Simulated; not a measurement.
# YAl3 (Pm-3m): equation of state

How stiff is YAl3 in PBE, and what volume does it want? The cell is scaled to several volumes.

Program: an electronic-structure code. These are calculated values, not measurements. Logs are shortened: lines on timing, memory, paths and dates and some standing lists are left out, and cuts for length are marked.

## (1) The crystal as given

Symmetry: Pm-3m, No. 221, cubic system. The conventional cell has a = 4.240 Å, b = 4.240 Å, c = 4.240 Å, α = 90.00°, β = 90.00°, γ = 90.00°. Around Y (site symmetry m-3m) lie 12 Al at 3.00 Å. Al (site symmetry 4/mmm) is surrounded by 4 Y at 3.00 Å and 8 Al at 3.00 Å.

The cell comes from a database or a generator and needn't be the stable form of this composition.

## (2) Single point, PBE, 17.91 Å³/atom (volume scaled by 0.94)

The input, input.yaml:

```yaml
crystal:
  lattice:
    - [4.1534750371, 0.0, 0.0]
    - [0.0, 4.1534750371, 0.0]
    - [0.0, 0.0, 4.1534750371]
  atoms:
    - { symbol: "Y", position: [0.0, 0.0, 0.0] }
    - { symbol: Al, position: [0.5, 0.0, 0.5] }
    - { symbol: Al, position: [0.5, 0.5, 0.0] }
    - { symbol: Al, position: [0.0, 0.5, 0.5] }
hamiltonian:
  xc: pbe
  pseudopotentials: { kind: paw }
kpoints:
  mp_grid: { grid: [6, 6, 6] }
scf:
  occupations: { method: fermi_dirac, width: 0.05 }
output:
  forces: true
  stress: true
  eigenvalues: true
  write_density: true
  write_potential: true
  elf: true
  volumetric_format: npy
```

Potentials or basis: built-in PAW.

The run is started by

```console
> dft run input.yaml --threads 2 --pin off --max-ram 5120MiB --backend cpu --events-out ev --progress --plain --runs-dir out
```

Output:

```text
Warning: RAYON_NUM_THREADS=2 ignored (pool sized by the plan → 2); use --threads N
Engine: dft, aarch64-unknown-linux-gnu
Pseudopotentials: kind: paw
Pseudopotential: Y, paw, valence charge 11, recommended cutoff 420 eV (normal), Y.paw
Pseudopotential: Al, paw, valence charge 3, recommended cutoff 420 eV (normal), Al.paw
Functional definition: PBE
  parameter kappa = 0.804
  parameter beta = 0.06672455060314922
  exchange = pbe_x(kappa = kappa, mu = beta*pi^2/3)
  correlation = pbe_c(beta = beta)
Crystal: 4 atoms, lattice volume = 71.653 Å³
Basis set: ecut = 420 eV, 1365 PW (Γ), exchange–correlation on 60×60×60 points (8 copies of the dense FFT grid, shifted against one another)
Bands: 14, of which v1, the nominal top of the filled ones, is band 10 counted from 1 (9 counted from 0)
Symmetry: 48 space group operations
Space group: Pm-3m (ITA 221), of the structure as read, at distance tolerance 4.2e-5 Å
k-points: 20 of 216
Non-local potential: Y, projectors of the file, l = 0: 3, l = 1: 2, l = 2: 2, l = 3: 1
Non-local potential: Al, projectors of the file, l = 0: 2, l = 1: 2, l = 2: 1
PAW form: soft (Blöchl's): semilocal exchange-correlation on the pseudo side does not see the compensation charge
PAW one-centre angular grid: Y, 590 points (default); XC on 64 Gauss nodes
PAW one-centre angular grid: Al, 110 points (default); XC on 64 Gauss nodes
Initial density: superposition of atomic densities (neutral atoms: chi_scale 0, normalization atom), corrected by the library's trained network
Initial wavefunctions: pseudopotential atomic-orbital guess
Functional: x = pbe(κ = 0.804, μ = 0.2195149727645171), c = pbe(β = 0.06672455060314922)
SCF iter   1: F=—  HF=-5462.769862 eV  |F-HF|=—  |Δ(HF+E_count)|=         —  Δρ=1.73e-3  dr2=4.47e-3  ethr=1.77e-3  ⟨swp⟩=5.8  Hψ=1665  notcnv=0
preconditioner: auto → Kerker (q_TF=auto, 2.206 Å⁻¹)  [metal: Δε(μ)=0.061 eV  Ē_g=5.889 eV  σ=0.050 eV  W_gap=0.28  n_scr=18 (ndim 8)  ℏωp=15.2 eV  f_vac=0.000  D(μ)=1.52/eV (n_scr^D=6)]
SCF iter   2: F=—  HF=-5462.769022 eV  |F-HF|=—  |Δ(HF+E_count)|=   8.40e-4  Δρ=1.08e-3  dr2=1.73e-3  ethr=2.24e-5  ⟨swp⟩=1.4  Hψ=458  notcnv=0
SCF iter   3: F=—  HF=-5462.768586 eV  |F-HF|=—  |Δ(HF+E_count)|=   4.36e-4  Δρ=1.25e-4  dr2=1.53e-5  ethr=8.66e-6  ⟨swp⟩=2.0  Hψ=391  notcnv=0
SCF iter   4: F=—  HF=-5462.768730 eV  |F-HF|=—  |Δ(HF+E_count)|=   1.44e-4  Δρ=2.67e-5  dr2=4.71e-7  ethr=7.67e-8  ⟨swp⟩=2.2  Hψ=411  notcnv=0
iter 5 did not close the SCF: its close was put off for the readings that it lacked (scf_convergence_deferred on its scf_iter line)
SCF iter   5: F=-5462.768730 eV  HF=-5462.768730 eV  |F-HF|=5.62e-10  |Δ(HF+E_count)|=   7.79e-9  Δρ=5.35e-6  dr2=2.02e-8  ethr=2.35e-9  ⟨swp⟩=2.4  Hψ=395  notcnv=0
SCF iter   6: F=-5462.768730 eV  HF=-5462.768730 eV  |F-HF|=5.18e-11  |Δ(HF+E_count)|=   3.43e-9  Δρ=6.46e-7  dr2=1.95e-10  ethr=1.01e-10  ⟨swp⟩=4.8  Hψ=1407  notcnv=0
SCF 1 converged in 6 iterations: F = -5462.768730 eV  dr2 = 1.95e-10
SCF converged after 6 iterations
Free energy (F): -5462.768730 eV
Harris-Foulkes:  -5462.768730 eV  (|F-HF|=5.18e-11)
Internal energy: -5462.757263 eV  (E = F + TS)
E sigma→0 (E₀):  -5462.762997 eV
Entropy (-TS):   -0.011466 eV (-2.867 meV/atom)
Fermi energy:    9.944570 eV
--- Per-component energies (eV) ---
  E_band       = -61.159772
  E_kinetic    = 380.685879
  E_local      = -669.925050  (includes V_loc(G=0)·N_el)
  E_nonlocal   = 82.051255
  E_hartree    = 250.550578
  E_xc         = -295.536031
  E_vxc        = -290.054460  (∫ρ·V_xc dr)
  E_paw        = -4228.213522  (= ΣΔE_a)
  E_vpaw       = -65.018608  (= ΣTr[D̂ρ^β])
  E_aug_tail   = -0.000003  (compensation charges beyond the density's cutoff)
  E_ewald      = -982.370369
  E_smearing   = -0.011466  (= −TS)
  E_closure    = 0.000000  (closes the sum)
  Σ components = -5462.768730   (vs F -5462.768730, Δ=0.00e0)
--- Forces (eV/Å), atoms counted from 1 ---
  atom   1  Y     -0.00000000     0.00000000    -0.00000000
  atom   2  Al    -0.00000000    -0.00000000     0.00000000
  atom   3  Al     0.00000000    -0.00000000     0.00000000
  atom   4  Al     0.00000000    -0.00000000     0.00000000
  max |Σ_I F_I| component: 1.35e-30 eV/Å
--- Stress (GPa, compression-positive) ---
        6.648656       0.000000       0.000000
        0.000000       6.648656       0.000000
        0.000000      -0.000000       6.648656
  P = ⅓ Tr σ = 6.6487 GPa (66.487 kbar)
--- Band table (eV; the first three rows and the last of 20) ---
  k-point 0: bands = ["-31.7104", "-11.8824", "-11.8824", "-11.8824", "0.1802", "6.8686", "6.8686", "8.3779", "8.3779", "8.3779", "11.5714", "11.5714", "11.5714", "11.5807"]
  k-point 1: bands = ["-31.7092", "-11.9153", "-11.8797", "-11.8797", "0.4560", "5.8132", "7.0712", "8.2803", "8.2803", "8.9561", "11.3363", "11.3363", "11.6907", "12.5251"]
  k-point 2: bands = ["-31.7069", "-11.9800", "-11.8741", "-11.8741", "1.2416", "4.1119", "7.6210", "8.0649", "8.0649", "10.2181", "11.0899", "11.1935", "11.1935", "11.9667"]
  k-point 19: bands = ["-31.6974", "-11.9699", "-11.9699", "-11.9699", "4.8234", "4.8234", "4.8234", "5.5323", "7.6400", "7.6400", "7.6400", "11.7826", "13.8026", "13.8026"]
```

It took 1 s on 2 threads of Arm Neoverse V1, shared host; peak memory 0.32 GiB.

What came out:

```yaml
Free_energy: -5462.7687 eV
Pressure: 6.6 GPa
Band_gap_on_the_k_mesh: none (metal or under the smearing width)
```

## (3) Single point, PBE, 18.29 Å³/atom (volume scaled by 0.96)

Changes to input.yaml since step 2:

```diff
@@ -2,5 +2,5 @@
   lattice:
-    - [4.1534750371, 0.0, 0.0]
-    - [0.0, 4.1534750371, 0.0]
-    - [0.0, 0.0, 4.1534750371]
+    - [4.182725825, 0.0, 0.0]
+    - [0.0, 4.182725825, 0.0]
+    - [0.0, 0.0, 4.182725825]
   atoms:
```

Potentials or basis: built-in PAW.

The run is started by

```console
> dft run input.yaml --threads 2 --pin off --max-ram 5120MiB --backend cpu --events-out ev --progress --plain --runs-dir out
```

Run time: 1 s. Hardware: 2 threads of Arm Neoverse V1, shared host; peak memory 0.32 GiB.

The run converged. Its results:

```yaml
Free_energy: -5462.8219 eV
Pressure: 4.6 GPa
Band_gap_on_the_k_mesh: none (metal or under the smearing width)
```

## (4) Single point, PBE, 18.68 Å³/atom (volume scaled by 0.98)

Changes to input.yaml since step 3:

```diff
@@ -2,5 +2,5 @@
   lattice:
-    - [4.182725825, 0.0, 0.0]
-    - [0.0, 4.182725825, 0.0]
-    - [0.0, 0.0, 4.182725825]
+    - [4.2115731216, 0.0, 0.0]
+    - [0.0, 4.2115731216, 0.0]
+    - [0.0, 0.0, 4.2115731216]
   atoms:
```

The run is started by

```console
> dft run input.yaml --threads 2 --pin off --max-ram 5120MiB --backend cpu --events-out ev --progress --plain --runs-dir out
```

Wall time 1.1 s (2 threads of Arm Neoverse V1, shared host); peak memory 0.32 GiB.

The run converged. Its results:

| Property | Result |
| --- | --- |
| Free energy | -5462.8564 eV |
| Pressure | 2.7 GPa |
| Band gap on the k mesh | none (metal or under the smearing width) |

## (5) Single point, PBE, 19.06 Å³/atom

Changes to input.yaml since step 4:

```diff
@@ -2,5 +2,5 @@
   lattice:
-    - [4.2115731216, 0.0, 0.0]
-    - [0.0, 4.2115731216, 0.0]
-    - [0.0, 0.0, 4.2115731216]
+    - [4.24003056, 0.0, 0.0]
+    - [0.0, 4.24003056, 0.0]
+    - [0.0, 0.0, 4.24003056]
   atoms:
```

The run is started by

```console
> dft run input.yaml --threads 2 --pin off --max-ram 5120MiB --backend cpu --events-out ev --progress --plain --runs-dir out
```

Run time: 1.1 s. Hardware: 2 threads of Arm Neoverse V1, shared host; peak memory 0.32 GiB.

The run converged. Its results:

```yaml
Free_energy: -5462.8747 eV
Pressure: 1.1 GPa
Band_gap_on_the_k_mesh: none (metal or under the smearing width)
```

## (6) Single point, PBE, 19.44 Å³/atom (volume scaled by 1.02)

Changes to input.yaml since step 5:

```diff
@@ -2,5 +2,5 @@
   lattice:
-    - [4.24003056, 0.0, 0.0]
-    - [0.0, 4.24003056, 0.0]
-    - [0.0, 0.0, 4.24003056]
+    - [4.2681110509, 0.0, 0.0]
+    - [0.0, 4.2681110509, 0.0]
+    - [0.0, 0.0, 4.2681110509]
   atoms:
@@ -21,5 +21 @@
   eigenvalues: true
-  write_density: true
-  write_potential: true
-  elf: true
-  volumetric_format: npy
```

Potentials or basis: built-in PAW.

The run is started by

```console
> dft run input.yaml --threads 2 --pin off --max-ram 5120MiB --backend cpu --events-out ev --progress --plain --runs-dir out
```

Output:

```text
Warning: RAYON_NUM_THREADS=2 ignored (pool sized by the plan → 2); use --threads N
Engine: dft, aarch64-unknown-linux-gnu
Pseudopotentials: kind: paw
Pseudopotential: Y, paw, valence charge 11, recommended cutoff 420 eV (normal), Y.paw
Pseudopotential: Al, paw, valence charge 3, recommended cutoff 420 eV (normal), Al.paw
Functional definition: PBE
  parameter kappa = 0.804
  parameter beta = 0.06672455060314922
  exchange = pbe_x(kappa = kappa, mu = beta*pi^2/3)
  correlation = pbe_c(beta = beta)
Crystal: 4 atoms, lattice volume = 77.751 Å³
Basis set: ecut = 420 eV, 1503 PW (Γ), exchange–correlation on 60×60×60 points (8 copies of the dense FFT grid, shifted against one another)
Bands: 14, of which v1, the nominal top of the filled ones, is band 10 counted from 1 (9 counted from 0)
Symmetry: 48 space group operations
Space group: Pm-3m (ITA 221), of the structure as read, at distance tolerance 4.3e-5 Å
k-points: 20 of 216
Non-local potential: Y, projectors of the file, l = 0: 3, l = 1: 2, l = 2: 2, l = 3: 1
Non-local potential: Al, projectors of the file, l = 0: 2, l = 1: 2, l = 2: 1
PAW form: soft (Blöchl's): semilocal exchange-correlation on the pseudo side does not see the compensation charge
PAW one-centre angular grid: Y, 590 points (default); XC on 64 Gauss nodes
PAW one-centre angular grid: Al, 110 points (default); XC on 64 Gauss nodes
Initial density: superposition of atomic densities (neutral atoms: chi_scale 0, normalization atom), corrected by the library's trained network
Initial wavefunctions: pseudopotential atomic-orbital guess
Functional: x = pbe(κ = 0.804, μ = 0.2195149727645171), c = pbe(β = 0.06672455060314922)
SCF iter   1: F=—  HF=-5462.880221 eV  |F-HF|=—  |Δ(HF+E_count)|=         —  Δρ=1.72e-3  dr2=5.61e-3  ethr=1.77e-3  ⟨swp⟩=5.8  Hψ=1661  notcnv=0
preconditioner: auto → Kerker (q_TF=auto, 2.176 Å⁻¹)  [metal: Δε(μ)=0.061 eV  Ē_g=5.595 eV  σ=0.050 eV  W_gap=0.28  n_scr=18 (ndim 8)  ℏωp=14.6 eV  f_vac=0.000  D(μ)=2.37/eV (n_scr^D=18)]
SCF iter   2: F=—  HF=-5462.879114 eV  |F-HF|=—  |Δ(HF+E_count)|=   1.11e-3  Δρ=1.06e-3  dr2=2.09e-3  ethr=2.81e-5  ⟨swp⟩=1.1  Hψ=447  notcnv=0
SCF iter   3: F=—  HF=-5462.878581 eV  |F-HF|=—  |Δ(HF+E_count)|=   5.33e-4  Δρ=1.36e-4  dr2=2.24e-5  ethr=1.05e-5  ⟨swp⟩=2.0  Hψ=392  notcnv=0
SCF iter   4: F=—  HF=-5462.878769 eV  |F-HF|=—  |Δ(HF+E_count)|=   1.89e-4  Δρ=3.31e-5  dr2=5.79e-7  ethr=1.12e-7  ⟨swp⟩=2.0  Hψ=409  notcnv=0
iter 5 did not close the SCF: its close was put off for the readings that it lacked (scf_convergence_deferred on its scf_iter line)
SCF iter   5: F=-5462.878769 eV  HF=-5462.878769 eV  |F-HF|=7.29e-9  |Δ(HF+E_count)|=   2.70e-8  Δρ=7.89e-6  dr2=4.46e-8  ethr=2.89e-9  ⟨swp⟩=2.5  Hψ=489  notcnv=0
SCF iter   6: F=-5462.878769 eV  HF=-5462.878769 eV  |F-HF|=2.49e-10  |Δ(HF+E_count)|=   1.33e-8  Δρ=1.14e-6  dr2=8.00e-10  ethr=2.23e-10  ⟨swp⟩=2.0  Hψ=889  notcnv=0
SCF 1 converged in 6 iterations: F = -5462.878769 eV  dr2 = 8.00e-10
SCF converged after 6 iterations
Free energy (F): -5462.878769 eV
Harris-Foulkes:  -5462.878769 eV  (|F-HF|=2.49e-10)
Internal energy: -5462.861506 eV  (E = F + TS)
E sigma→0 (E₀):  -5462.870138 eV
Entropy (-TS):   -0.017263 eV (-4.316 meV/atom)
Fermi energy:    9.010082 eV
--- Per-component energies (eV) ---
  E_band       = -79.724885
  E_kinetic    = 374.768700
  E_local      = -699.869545  (includes V_loc(G=0)·N_el)
  E_nonlocal   = 81.267464
  E_hartree    = 257.706828
  E_xc         = -293.119551
  E_vxc        = -286.844438  (∫ρ·V_xc dr)
  E_paw        = -4227.630244  (= ΣΔE_a)
  E_vpaw       = -64.461021  (= ΣTr[D̂ρ^β])
  E_aug_tail   = -0.000003  (compensation charges beyond the density's cutoff)
  E_ewald      = -955.985155
  E_smearing   = -0.017263  (= −TS)
  E_closure    = 0.000000  (closes the sum)
  Σ components = -5462.878769   (vs F -5462.878769, Δ=0.00e0)
--- Forces (eV/Å), atoms counted from 1 ---
  atom   1  Y     -0.00000000     0.00000000     0.00000000
  atom   2  Al    -0.00000000     0.00000000     0.00000000
  atom   3  Al     0.00000000    -0.00000000     0.00000000
  atom   4  Al     0.00000000    -0.00000000     0.00000000
  max |Σ_I F_I| component: 3.78e-31 eV/Å
--- Stress (GPa, compression-positive) ---
       -0.269121       0.000000       0.000000
        0.000000      -0.269121       0.000000
        0.000000       0.000000      -0.269121
  P = ⅓ Tr σ = -0.2691 GPa (-2.691 kbar)
--- Band table (eV; the first three rows and the last of 20) ---
  k-point 0: bands = ["-32.9131", "-13.0313", "-13.0313", "-13.0313", "-0.3429", "6.0725", "6.0725", "7.4802", "7.4802", "7.4802", "10.6423", "10.6423", "10.6423", "10.6471"]
  k-point 1: bands = ["-32.9124", "-13.0540", "-13.0294", "-13.0294", "-0.0885", "5.0068", "6.2742", "7.4191", "7.4191", "8.1059", "10.3727", "10.3727", "10.7485", "11.5258"]
  k-point 2: bands = ["-32.9109", "-13.0987", "-13.0255", "-13.0255", "0.6410", "3.3668", "6.8393", "7.2724", "7.2724", "9.3111", "9.8505", "10.1680", "10.1680", "10.9914"]
  k-point 19: bands = ["-32.9049", "-13.0931", "-13.0931", "-13.0931", "4.0708", "4.0708", "4.0708", "4.9192", "6.7117", "6.7117", "6.7117", "10.5833", "12.6355", "12.6355"]
```

Wall time 0.88 s (2 threads of Arm Neoverse V1, shared host); peak memory 0.32 GiB.

What came out:

* Free energy: -5462.8788 eV
* Pressure: -0.3 GPa
* Band gap on the k mesh: none (metal or under the smearing width)

## (7) Single point, PBE, 19.82 Å³/atom (volume scaled by 1.04)

Changes to input.yaml since step 6:

```diff
@@ -2,5 +2,5 @@
   lattice:
-    - [4.2681110509, 0.0, 0.0]
-    - [0.0, 4.2681110509, 0.0]
-    - [0.0, 0.0, 4.2681110509]
+    - [4.2958268343, 0.0, 0.0]
+    - [0.0, 4.2958268343, 0.0]
+    - [0.0, 0.0, 4.2958268343]
   atoms:
@@ -21 +21,5 @@
   eigenvalues: true
+  write_density: true
+  write_potential: true
+  elf: true
+  volumetric_format: npy
```

The run is started by

```console
> dft run input.yaml --threads 2 --pin off --max-ram 5120MiB --backend cpu --events-out ev --progress --plain --runs-dir out
```

It took 1.1 s on 2 threads of Arm Neoverse V1, shared host; peak memory 0.32 GiB.

The run converged. Its results:

```yaml
Free_energy: -5462.8699 eV
Pressure: -1.6 GPa
Band_gap_on_the_k_mesh: none (metal or under the smearing width)
```

## (8) Single point, PBE, 20.20 Å³/atom (volume scaled by 1.06)

Changes to input.yaml since step 7:

```diff
@@ -2,5 +2,5 @@
   lattice:
-    - [4.2958268343, 0.0, 0.0]
-    - [0.0, 4.2958268343, 0.0]
-    - [0.0, 0.0, 4.2958268343]
+    - [4.3231895264, 0.0, 0.0]
+    - [0.0, 4.3231895264, 0.0]
+    - [0.0, 0.0, 4.3231895264]
   atoms:
@@ -21,5 +21 @@
   eigenvalues: true
-  write_density: true
-  write_potential: true
-  elf: true
-  volumetric_format: npy
```

The run is started by

```console
> dft run input.yaml --threads 2 --pin off --max-ram 5120MiB --backend cpu --events-out ev --progress --plain --runs-dir out
```

Run time: 1.1 s. Hardware: 2 threads of Arm Neoverse V1, shared host; peak memory 0.32 GiB.

The run converged. Its results:

| Quantity | Value |
| --- | --- |
| Free energy | -5462.8492 eV |
| Pressure | -2.8 GPa |
| Band gap on the k mesh | none (metal or under the smearing width) |

## (9) Equation of state, PBE

Potentials or basis: built-in PAW.

No new run: the results of the series are fitted here.

What came out:

```yaml
Equilibrium_volume: 19.36 Å³/atom
Bulk_modulus: 71 GPa
Pressure_derivative_of_the_bulk_modulus: "4.9 (rough: it moves with the points fitted)"
```

Energy against volume, from the lowest point:
| volume (Å³/atom) | energy (meV/atom) |
| --- | --- |
| 17.913 | 27.51 |
| 18.294 | 14.22 |
| 18.676 | 5.59 |
| 19.057 | 1.02 |
| 19.438 | 0.00 |
| 19.819 | 2.21 |
| 20.200 | 7.39 |
